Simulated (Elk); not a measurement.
**Sn: equation of state with LDA**

The system is Sn.

```xyz
1
Lattice="-2.0292 2.0292 1.6608 2.0292 -2.0292 1.6608 2.0292 2.0292 -1.6608" Properties=species:S:1:pos:R:3 pbc="T T T"
Sn    0.0000    0.0000    0.0000
```

This isn't the form of Sn at room conditions, which is tetragonal (white tin).

| Quantity | Value |
| --- | --- |
| Program | Elk 11.2.3 (patched build) |
| Task | equation of state |
| Functional | LDA |
| Potentials or basis | APW+lo converged |
| rgkmax | 10 |
| k mesh | 10 × 10 × 10 |
| Occupations | fermi-dirac, width 0.05 eV |
| Spin | no spin polarisation |
| Muffin-tin radii | Sn 2.6 bohr |
| gmaxvr | 20 |
| lmaxapw | 10 |
| lmaxo | 10 |
| nrmtscf | 1.5 |
| nxlo | 2 |
| lorbcnd | yes |
| nempty | 8 |
| epspot | 1e-06 |
| epsengy | 1e-05 |
| maxscl | 120 |
| tforce | yes |

- Equilibrium volume: 25.65 Å³/atom (rough: see the caveat)
- Bulk modulus at fixed shape and positions: 58 GPa (rough)

Energy against volume, from the lowest point:
```
volume (Å³/atom)  energy (meV/atom)
          25.712               0.00
          26.259               2.47
          26.806               8.65
          27.353              18.03
          27.901              30.33
          28.448              45.10
          28.995              62.12
```

All runs of the series together: 5.2 min on 2 threads of Intel(R) Xeon(R) Platinum 8488C (Sapphire Rapids) (shared host).

Caveat: the minimum lies near or beyond the end of the volumes run; the cell was scaled at fixed shape and fractional positions, which overstates the stiffness of a crystal with free parameters, most of all of layers and chains.
